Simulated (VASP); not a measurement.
Runs of VASP 6.6.1 on CoW7Se16 (a cell with a defect). The cell holds a defect, 24 atoms: a = 6.580 Å, b = 6.580 Å, c = 12.970 Å, α = 90.00°, β = 90.00°, γ = 120.00°. 

```tsv
task	U	fixed moment (μB)	cell	k mesh	mesh quality	pressure (GPa)	moment (μB)	largest force (eV/Å)
single point	Co d U = 4 eV	5	as given	3 × 3 × 1	coarse	(b)	5.00	(c)
single point	Co d U = 4 eV	3	as given	4 × 4 × 2	not flagged	-0.1	3.00	0.15
single point	Co d U = 6 eV	3	as given	3 × 3 × 1	coarse	0.3	3.00	(a)
single point	Co d U = 4 eV	-	as given	3 × 3 × 1	coarse	0.1	2.56	0.27
relaxation of the atoms	Co d U = 4 eV	3	atoms relaxed from: atoms moved at random, drawn with an rms of 0.05 Å	3 × 3 × 1	coarse	0.1	3.00	0.02
```

Alike in all rows: level PBEsol+U; potentials or basis VASP PAW PBE potentials, release 64 (Co, W_sv, Se); spin collinear, ferromagnetic start; cutoff (eV) 350; smearing gaussian 0.03 eV.

Problem. Estimate the missing entries.

Solution. (a) 0.24; (b) 0.5; (c) 0.50.

Caveats: some runs use coarse meshes; the PAW data sets were made with another functional, which shifts forces and pressure a little; the total moment is fixed, so each spin has its own Fermi level (some runs).

Wall-clock times with 24 atoms in the input: PBEsol+U single point (4 runs), 5.8 to 17 min each; PBEsol+U relaxation, 26 min. They ran on 4 MPI ranks of Intel Xeon Platinum 8488C (Sapphire Rapids). Launch command: `mpirun -np 4 vasp_std > vasp.out`. This isn't a like-for-like benchmark. The hosts were shared, so the times are rough.
